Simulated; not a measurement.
# CuCl (P6_3mc): equation of state

How stiff is CuCl in PBEsol, and what volume does it want? The cell is scaled to several volumes.

All numbers are computed with an electronic-structure code; they aren't measurements. Logs are shortened: lines on timing, memory, paths and dates and some standing lists are left out, and cuts for length are marked.

## (1) Starting point

The structure is hexagonal, space group P6_3mc (No. 186). The conventional cell has a = 3.910 Å, b = 3.910 Å, c = 6.420 Å, α = 90.00°, β = 90.00°, γ = 120.00°. Around Cu (site symmetry 3m) lie 4 Cl at 2.38 to 2.47 Å. Cl (site symmetry 3m) is surrounded by 4 Cu at 2.38 to 2.47 Å.

## (2) Single point, PBEsol, 19.98 Å³/atom (volume scaled by 0.94)

Input file input.yaml:

```yaml
crystal:
  lattice:
    - [3.8301816851, 0.0, 0.0]
    - [-1.9150908425, 3.3170346404, 0.0]
    - [0.0, 0.0, 6.288942818]
  atoms:
    - { symbol: Cu, position: [0.6666666667, 0.3333333333, 0.5] }
    - { symbol: Cu, position: [0.3333333333, 0.6666666667, 0.0] }
    - { symbol: Cl, position: [0.6666666667, 0.3333333333, 0.885] }
    - { symbol: Cl, position: [0.3333333333, 0.6666666667, 0.385] }
hamiltonian:
  xc: pbesol
  pseudopotentials: { kind: paw }
kpoints:
  mp_grid: { grid: [8, 8, 4] }
scf:
  occupations: { method: fermi_dirac, width: 0.05 }
output:
  forces: true
  stress: true
  eigenvalues: true
```

Potentials or basis: built-in PAW.

The run is started by

```bash
$ dft run input.yaml --threads 2 --pin off --max-ram 5632MiB --backend cpu --events-out ev --progress --plain --runs-dir out
```

The log of the run:

```text
Warning: RAYON_NUM_THREADS=2 ignored (pool sized by the plan → 2); use --threads N
Engine: dft, aarch64-unknown-linux-gnu
Pseudopotentials: kind: paw
Pseudopotential: Cu, paw, valence charge 19, recommended cutoff 420 eV (normal), Cu.paw
Pseudopotential: Cl, paw, valence charge 7, recommended cutoff 420 eV (normal), Cl.paw
Functional definition: PBEsol
  exchange = pbesol_x
  correlation = pbesol_c
Crystal: 4 atoms, lattice volume = 79.900 Å³
Basis set: ecut = 420 eV, 1545 PW (Γ), exchange–correlation on 54×54×90 points (8 copies of the dense FFT grid, shifted against one another)
Bands: 32, of which v1, the nominal top of the filled ones, is band 26 counted from 1 (25 counted from 0)
Symmetry: 12 space group operations
Space group: P63mc (ITA 186), of the structure as read, at distance tolerance 4.3e-5 Å
k-points: 30 of 256 (time reversal used)
Non-local potential: Cu, projectors of the file, l = 0: 3, l = 1: 2, l = 2: 3, l = 3: 1
Non-local potential: Cl, projectors of the file, l = 0: 2, l = 1: 2, l = 2: 2
PAW form: soft (Blöchl's): semilocal exchange-correlation on the pseudo side does not see the compensation charge
PAW frozen core: Cu, regenerated for the run's functional, and the local potential with it (the file was generated under x = pbe(κ = 0.804, μ = 0.2195149727645171), c = pbe(β = 0.06672455060314922))
PAW frozen core: Cl, regenerated for the run's functional, and the local potential with it (the file was generated under x = pbe(κ = 0.804, μ = 0.2195149727645171), c = pbe(β = 0.06672455060314922))
PAW one-centre angular grid: Cu, 590 points (default); XC on 64 Gauss nodes
PAW one-centre angular grid: Cl, 110 points (default); XC on 64 Gauss nodes
Initial density: superposition of atomic densities (neutral atoms: chi_scale 0, normalization atom), corrected by the library's trained network
Initial wavefunctions: pseudopotential atomic-orbital guess
Functional: x = pbesol(κ = 0.804, μ = 0.12345679012345678), c = pbesol(β = 0.046)
SCF iter   1: F=—  HF=-15300.559325 eV  |F-HF|=—  |Δ(HF+E_count)|=         —  Δρ=1.09e-2  dr2=6.21e-2  ethr=1.77e-3  ⟨swp⟩=6.3  Hψ=4093  notcnv=0  defer=1
preconditioner: auto → Resta (q_TF=auto, 2.540 Å⁻¹)  ε∞=8.0  [insulator: Δε(μ)=0.314 eV  Ē_g=9.450 eV  σ=0.050 eV  W_gap=0.89  n_scr=22 (ndim 8)  ℏωp=24.9 eV  f_vac=0.146  D(μ)=0.03/eV (n_scr^D=0)  ε∞_Penn≈8.0]
SCF iter   2: F=—  HF=-15300.551083 eV  |F-HF|=—  |Δ(HF+E_count)|=   8.24e-3  Δρ=6.51e-3  dr2=2.29e-2  ethr=1.19e-4  ⟨swp⟩=3.0  Hψ=2094  notcnv=0  defer=56
SCF iter   3: F=—  HF=-15300.543552 eV  |F-HF|=—  |Δ(HF+E_count)|=   7.53e-3  Δρ=2.49e-3  dr2=4.79e-3  ethr=4.40e-5  ⟨swp⟩=3.0  Hψ=1808  notcnv=0  defer=26
automatic band count: iteration 3 solves 31 bands in place of 32: the levels show a gap, and the empty bands left out lie too high to hold charge; the band table lists the bands solved (type scf.n_extra_bands for more)
SCF iter   4: F=—  HF=-15300.542461 eV  |F-HF|=—  |Δ(HF+E_count)|=   1.09e-3  Δρ=5.17e-4  dr2=2.85e-4  ethr=9.21e-6  ⟨swp⟩=2.5  Hψ=1495  notcnv=0  defer=26
SCF iter   5: F=—  HF=-15300.542546 eV  |F-HF|=—  |Δ(HF+E_count)|=   8.52e-5  Δρ=1.49e-4  dr2=2.53e-5  ethr=5.48e-7  ⟨swp⟩=2.0  Hψ=1364  notcnv=0  defer=26
SCF iter   6: F=—  HF=-15300.542572 eV  |F-HF|=—  |Δ(HF+E_count)|=   2.63e-5  Δρ=3.96e-5  dr2=1.32e-6  ethr=4.86e-8  ⟨swp⟩=2.0  Hψ=1442  notcnv=0  defer=26
SCF iter   7: F=—  HF=-15300.542574 eV  |F-HF|=—  |Δ(HF+E_count)|=   1.70e-6  Δρ=3.40e-5  dr2=8.01e-7  ethr=2.54e-9  ⟨swp⟩=2.0  Hψ=1385  notcnv=0  defer=26
SCF iter   8: F=-15300.542575 eV  HF=-15300.542575 eV  |F-HF|=4.15e-8  |Δ(HF+E_count)|=   5.32e-7  Δρ=5.19e-6  dr2=2.08e-8  ethr=1.92e-10  ⟨swp⟩=6.5  Hψ=4132  notcnv=0
SCF 1 converged in 8 iterations: F = -15300.542575 eV  dr2 = 2.08e-8
SCF converged after 8 iterations
Free energy (F): -15300.542575 eV
Harris-Foulkes:  -15300.542575 eV  (|F-HF|=4.15e-8)
Internal energy: -15300.542445 eV  (E = F + TS)
E sigma→0 (E₀):  -15300.542510 eV
Entropy (-TS):   -0.000129 eV (-0.032 meV/atom)
Fermi energy:    7.417683 eV
--- Per-component energies (eV) ---
  E_band       = -1047.043112
  E_kinetic    = 922.285131
  E_local      = -11775.641681  (includes V_loc(G=0)·N_el)
  E_nonlocal   = 877.700855
  E_hartree    = 5172.744874
  E_xc         = -383.505167
  E_vxc        = -465.079588  (∫ρ·V_xc dr)
  E_paw        = -4567.909711  (= ΣΔE_a)
  E_vpaw       = -951.791909  (= ΣTr[D̂ρ^β])
  E_aug_tail   = 0.000735  (compensation charges beyond the density's cutoff)
  E_ewald      = -5546.786750
  E_core_change = 0.569269  (= ΣΔE_core)
  E_smearing   = -0.000129  (= −TS)
  E_closure    = -0.000000  (closes the sum)
  Σ components = -15300.542575   (vs F -15300.542575, Δ=0.00e0)
--- Forces (eV/Å), atoms counted from 1 ---
  atom   1  Cu    -0.00000000    -0.00000000     0.07981653
  atom   2  Cu     0.00000000     0.00000000     0.07981653
  atom   3  Cl     0.00000000     0.00000000    -0.07980325
  atom   4  Cl    -0.00000000    -0.00000000    -0.07980325
  max |Σ_I F_I| component: 2.66e-5 eV/Å
--- Stress (GPa, compression-positive) ---
       -3.482333       0.000000       0.000000
        0.000000      -3.482333       0.000000
        0.000000       0.000000      -4.244716
  P = ⅓ Tr σ = -3.7365 GPa (-37.365 kbar)
--- Band table (eV; the first three rows and the last of 30) ---
  k-point 0: bands = ["-103.6441", "-103.6441", "-61.2259", "-61.2259", "-61.2258", "-61.2258", "-61.2188", "-61.2184", "-9.8291", "-9.3892", "0.5973", "2.1332", "2.1332", "2.1847", "2.1847", "2.3855", "5.5314", "5.5314", "5.7339", "5.7339", "5.8137", "6.6709", "6.6709", "6.9144", "7.1628", "7.1628", "7.5955", "9.6897", "13.6764", "13.6764", "13.7934"]
  k-point 1: bands = ["-103.6442", "-103.6441", "-61.2259", "-61.2259", "-61.2258", "-61.2258", "-61.2187", "-61.2184", "-9.7685", "-9.4578", "0.8079", "2.0454", "2.1388", "2.1388", "2.1752", "2.1752", "5.5681", "5.5681", "5.7132", "5.7132", "5.9577", "6.6396", "6.7331", "6.7331", "7.0828", "7.0828", "8.2720", "9.6526", "13.3011", "13.3188", "13.7209"]
  k-point 2: bands = ["-103.6441", "-103.6441", "-61.2259", "-61.2259", "-61.2259", "-61.2259", "-61.2186", "-61.2186", "-9.6171", "-9.6171", "1.3681", "1.3681", "2.1551", "2.1551", "2.1551", "2.1551", "5.6484", "5.6484", "5.6484", "5.6484", "6.2876", "6.2876", "6.8994", "6.8994", "6.8994", "6.8994", "9.2521", "9.2521", "12.8111", "12.8111", "13.9543"]
  k-point 29: bands = ["-103.6441", "-103.6441", "-61.2262", "-61.2262", "-61.2261", "-61.2261", "-61.2185", "-61.2185", "-9.2696", "-9.2696", "0.7552", "0.7552", "1.5538", "1.5538", "2.3519", "2.3519", "5.4625", "5.4625", "5.7273", "5.7273", "5.8677", "5.8677", "6.0096", "6.0096", "6.3119", "6.3119", "11.2664", "11.2664", "12.7346", "12.7346", "13.2431"]
```

Wall time 4.4 s (2 threads of Arm Neoverse V1, shared host); peak memory 0.34 GiB.

Results:

```yaml
Free_energy: -15300.5426 eV
Pressure: -3.7 GPa
Largest_force: 0.080 eV/Å
Band_gap_on_the_k_mesh: 0.43 eV, direct
```

Caveat: the PAW data sets come from PBE, with cores solved anew for the run's functional, which leaves a small shift of forces and pressure.

## (3) Single point, PBEsol, 20.40 Å³/atom (volume scaled by 0.96)

Edit input.yaml of step 2 so:

```diff
@@ -2,5 +2,5 @@
   lattice:
-    - [3.8301816851, 0.0, 0.0]
-    - [-1.9150908425, 3.3170346404, 0.0]
-    - [0.0, 0.0, 6.288942818]
+    - [3.8571556843, 0.0, 0.0]
+    - [-1.9285778421, 3.3403948089, 0.0]
+    - [0.0, 0.0, 6.3332326069]
   atoms:
```

Potentials or basis: built-in PAW.

The run is started by

```bash
$ dft run input.yaml --threads 2 --pin off --max-ram 5632MiB --backend cpu --events-out ev --progress --plain --runs-dir out
```

Run time: 4.9 s. Hardware: 2 threads of Arm Neoverse V1, shared host; peak memory 0.34 GiB.

The run converged. Its results:

- Free energy: -15300.4984 eV
- Pressure: -4.6 GPa
- Largest force: 0.060 eV/Å
- Band gap on the k mesh: 0.40 eV, direct

Caveat: the PAW data sets come from PBE, with cores solved anew for the run's functional, which leaves a small shift of forces and pressure.

## (4) Single point, PBEsol, 20.83 Å³/atom (volume scaled by 0.98)

Edit input.yaml of step 3 so:

```diff
@@ -2,5 +2,5 @@
   lattice:
-    - [3.8571556843, 0.0, 0.0]
-    - [-1.9285778421, 3.3403948089, 0.0]
-    - [0.0, 0.0, 6.3332326069]
+    - [3.8837575986, 0.0, 0.0]
+    - [-1.9418787993, 3.3634327425, 0.0]
+    - [0.0, 0.0, 6.3769114534]
   atoms:
```

The run is started by

```bash
$ dft run input.yaml --threads 2 --pin off --max-ram 5632MiB --backend cpu --events-out ev --progress --plain --runs-dir out
```

Wall time 5 s (2 threads of Arm Neoverse V1, shared host); peak memory 0.34 GiB.

Results (log left out):

```yaml
Free_energy: -15300.4460 eV
Pressure: -5.3 GPa
Largest_force: 0.042 eV/Å
Band_gap_on_the_k_mesh: 0.37 eV, direct
```

Caveat: the PAW data sets come from PBE, with cores solved anew for the run's functional, which leaves a small shift of forces and pressure.

## (5) Single point, PBEsol, 21.25 Å³/atom

Edit input.yaml of step 4 so:

```diff
@@ -2,5 +2,5 @@
   lattice:
-    - [3.8837575986, 0.0, 0.0]
-    - [-1.9418787993, 3.3634327425, 0.0]
-    - [0.0, 0.0, 6.3769114534]
+    - [3.91, 0.0, 0.0]
+    - [-1.955, 3.3861593288, 0.0]
+    - [0.0, 0.0, 6.42]
   atoms:
@@ -21 +21,5 @@
   eigenvalues: true
+  write_density: true
+  write_potential: true
+  elf: true
+  volumetric_format: npy
```

The run is started by

```bash
$ dft run input.yaml --threads 2 --pin off --max-ram 5632MiB --backend cpu --events-out ev --progress --plain --runs-dir out
```

It took 6.4 s on 2 threads of Arm Neoverse V1, shared host; peak memory 0.35 GiB.

The run converged. Its results:

| Property | Result |
| --- | --- |
| Free energy | -15300.3866 eV |
| Pressure | -5.9 GPa |
| Largest force | 0.025 eV/Å |
| Band gap on the k mesh | 0.34 eV, direct |

Caveat: the PAW data sets come from PBE, with cores solved anew for the run's functional, which leaves a small shift of forces and pressure.

## (6) Single point, PBEsol, 21.68 Å³/atom (volume scaled by 1.02)

Edit input.yaml of step 5 so:

```diff
@@ -2,5 +2,5 @@
   lattice:
-    - [3.91, 0.0, 0.0]
-    - [-1.955, 3.3861593288, 0.0]
-    - [0.0, 0.0, 6.42]
+    - [3.9358947944, 0.0, 0.0]
+    - [-1.9679473972, 3.4085848786, 0.0]
+    - [0.0, 0.0, 6.4625177954]
   atoms:
@@ -21,5 +21 @@
   eigenvalues: true
-  write_density: true
-  write_potential: true
-  elf: true
-  volumetric_format: npy
```

Potentials or basis: built-in PAW.

The run is started by

```bash
$ dft run input.yaml --threads 2 --pin off --max-ram 5632MiB --backend cpu --events-out ev --progress --plain --runs-dir out
```

Wall time 5.2 s (2 threads of Arm Neoverse V1, shared host); peak memory 0.34 GiB.

The run converged. Its results:

| Quantity | Value |
| --- | --- |
| Free energy | -15300.3210 eV |
| Pressure | -6.4 GPa |
| Largest force | 0.010 eV/Å |
| Band gap on the k mesh | 0.31 eV, direct |

Caveat: the PAW data sets come from PBE, with cores solved anew for the run's functional, which leaves a small shift of forces and pressure.

## (7) Single point, PBEsol, 22.10 Å³/atom (volume scaled by 1.04)

Edit input.yaml of step 6 so:

```diff
@@ -2,5 +2,5 @@
   lattice:
-    - [3.9358947944, 0.0, 0.0]
-    - [-1.9679473972, 3.4085848786, 0.0]
-    - [0.0, 0.0, 6.4625177954]
+    - [3.9614532689, 0.0, 0.0]
+    - [-1.9807266345, 3.4307191668, 0.0]
+    - [0.0, 0.0, 6.5044833725]
   atoms:
```

The run is started by

```bash
$ dft run input.yaml --threads 2 --pin off --max-ram 5632MiB --backend cpu --events-out ev --progress --plain --runs-dir out
```

Run time: 4.6 s. Hardware: 2 threads of Arm Neoverse V1, shared host; peak memory 0.34 GiB.

The run converged. Its results:

```yaml
Free_energy: -15300.2501 eV
Pressure: -6.9 GPa
Largest_force: 0.004 eV/Å
Band_gap_on_the_k_mesh: 0.29 eV, direct
```

Caveat: the PAW data sets come from PBE, with cores solved anew for the run's functional, which leaves a small shift of forces and pressure.

## (8) Single point, PBEsol, 22.53 Å³/atom (volume scaled by 1.06)

Edit input.yaml of step 7 so:

```diff
@@ -2,5 +2,5 @@
   lattice:
-    - [3.9614532689, 0.0, 0.0]
-    - [-1.9807266345, 3.4307191668, 0.0]
-    - [0.0, 0.0, 6.5044833725]
+    - [3.9866861357, 0.0, 0.0]
+    - [-1.9933430678, 3.4525714704, 0.0]
+    - [0.0, 0.0, 6.54591432]
   atoms:
```

The run is started by

```bash
$ dft run input.yaml --threads 2 --pin off --max-ram 5632MiB --backend cpu --events-out ev --progress --plain --runs-dir out
```

Wall time 4.6 s (2 threads of Arm Neoverse V1, shared host); peak memory 0.35 GiB.

It converged, with:

```
Free energy            : -15300.1747 eV
Pressure               : -7.3 GPa
Largest force          : 0.017 eV/Å
Band gap on the k mesh : 0.26 eV, direct
```

Caveat: the PAW data sets come from PBE, with cores solved anew for the run's functional, which leaves a small shift of forces and pressure.

## (9) Equation of state, PBEsol

Potentials or basis: built-in PAW.

No new run: the results of the series are fitted here.

Results:

```yaml
Equilibrium_volume: "18.58 Å³/atom (rough: see the caveat)"
Bulk_modulus_at_fixed_shape_and_positions: 62 GPa (rough)
```

Energy against volume, from the lowest point:
```csv
volume (Å³/atom),energy (meV/atom)
19.975,0.00
20.400,11.04
20.825,24.14
21.250,39.00
21.675,55.40
22.100,73.11
22.525,91.96
```

Caveat: the minimum lies near or beyond the end of the volumes run; the cell was scaled at fixed shape and fractional positions, which overstates the stiffness of a crystal with free parameters, most of all of layers and chains; the run has no spin polarisation.
